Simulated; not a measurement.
**Relaxation: ZrNbP**

The input file (plane waves):

```yaml
crystal:
  lattice:
    - [6.868082, 0.0, 0.0]
    - [0.0, 3.561257, 0.0]
    - [0.0, 0.0, 8.315185]
  atoms:
    - { symbol: P, position: [0.2622, 0.25, 0.6426] }
    - { symbol: P, position: [0.2378, 0.75, 0.1426] }
    - { symbol: P, position: [0.7622, 0.25, 0.8574] }
    - { symbol: P, position: [0.7378, 0.75, 0.3574] }
    - { symbol: Nb, position: [0.13994, 0.25, 0.93965] }
    - { symbol: Nb, position: [0.36006, 0.75, 0.43965] }
    - { symbol: Nb, position: [0.63994, 0.25, 0.56035] }
    - { symbol: Nb, position: [0.86006, 0.75, 0.06035] }
    - { symbol: Zr, position: [0.0332, 0.25, 0.33141] }
    - { symbol: Zr, position: [0.4668, 0.75, 0.83141] }
    - { symbol: Zr, position: [0.5332, 0.25, 0.16859] }
    - { symbol: Zr, position: [0.9668, 0.75, 0.66859] }
  symmetry: { tolerance: 0.0003 }
kpoints:
  mp_grid: { grid: [4, 7, 3], shift: [0, 0, 0] }
magnetization:
  spin_polarized: false
scf:
  occupations: { method: fermi_dirac }
  lower_state_search: "off"
hamiltonian:
  pseudopotentials: { kind: paw }
  xc: pbe
basis:
  ecutwfc: 420
  fft_grid_basis: typed
relax:
  max_steps: 40
  cell: { p_target: 0.0 }
  f_tol: 0.03
output:
  forces: true
  stress: true
  eigenvalues: true
  bader: true
  populations: true
  elf: true
  write_potential: true
  volumetric_format: npy
  dos:
    e_range: [-12, 8]
    de: 0.05
    projected: { site_lists: { Nb: [Nb], P: [P], Zr: [Zr] } }
checkpoint:
  read: saved_state
```

Run with:

```bash
dft run input.yaml --threads 2 --pin off --max-ram 3584MiB --backend cpu --events-out ev --progress --plain --runs-dir out
```

Origin of the cell: a database entry, scaled a little.

The smearing width isn't typed, so it takes its default of 0.1 eV.

The saved state is a converged single point of the same cell.

Steps («new basis» is an SCF on plane waves selected anew at the same cell):

```csv
step,ΔF (meV/atom),max force component (eV/Å),P (GPa),volume (Å³),SCF iterations,step was
1,0.0,0.139,2.04,203.38,6,accepted
2,6.7,0.341,-3.10,210.11,6,rejected
3,-1.7,0.021,-0.10,205.88,8,accepted
4,-1.7,0.021,-0.02,205.77,6,accepted
5,-1.8,0.005,0.00,205.73,6,accepted
6,-1.8,0.005,0.00,205.73,8,new basis
```

Before:

Space group Pnma (No. 62); the run's cell has a = 6.868 Å, b = 3.561 Å, c = 8.315 Å, α = 90.00°, β = 90.00°, γ = 90.00°. Shortest distances: Nb–P 2.54 Å, P–Zr 2.71 Å, Nb–Nb 2.81 Å, Nb–Zr 3.00 Å, Zr–Zr 3.35 Å, P–P 3.56 Å.

The relaxed structure.

Space group Pnma (No. 62); the run's cell has a = 6.913 Å, b = 3.575 Å, c = 8.325 Å, α = 90.00°, β = 90.00°, γ = 90.00°. Shortest distances: Nb–P 2.55 Å, P–Zr 2.72 Å, Nb–Nb 2.80 Å, Nb–Zr 3.02 Å, Zr–Zr 3.36 Å, P–P 3.57 Å.

```
CELL_PARAMETERS angstrom
6.91286 0.00000 0.00000
0.00000 3.57460 0.00000
0.00000 0.00000 8.32549
ATOMIC_POSITIONS crystal
P 0.26099 0.25000 0.64229
P 0.23901 0.75000 0.14229
P 0.76099 0.25000 0.85771
P 0.73901 0.75000 0.35771
Nb 0.13827 0.25000 0.94032
Nb 0.36173 0.75000 0.44032
Nb 0.63827 0.25000 0.55968
Nb 0.86173 0.75000 0.05968
Zr 0.03454 0.25000 0.33124
Zr 0.46546 0.75000 0.83124
Zr 0.53454 0.25000 0.16876
Zr 0.96546 0.75000 0.66876
```

| Quantity | Value |
| --- | --- |
| Free energy lowered by | 1.8 meV/atom |
| Volume change | 1.15 % |
| Final pressure | 0.00 GPa |
| Relaxation steps listed | 6 |

Caveats: no moments, though an odd count or open d shells may carry them; the relaxation held the start's symmetry, so the end may be a saddle point.

It ran for 2.5 min on 2 threads of Arm Neoverse V1 (shared host), peak memory 0.7 GiB, from a saved density.
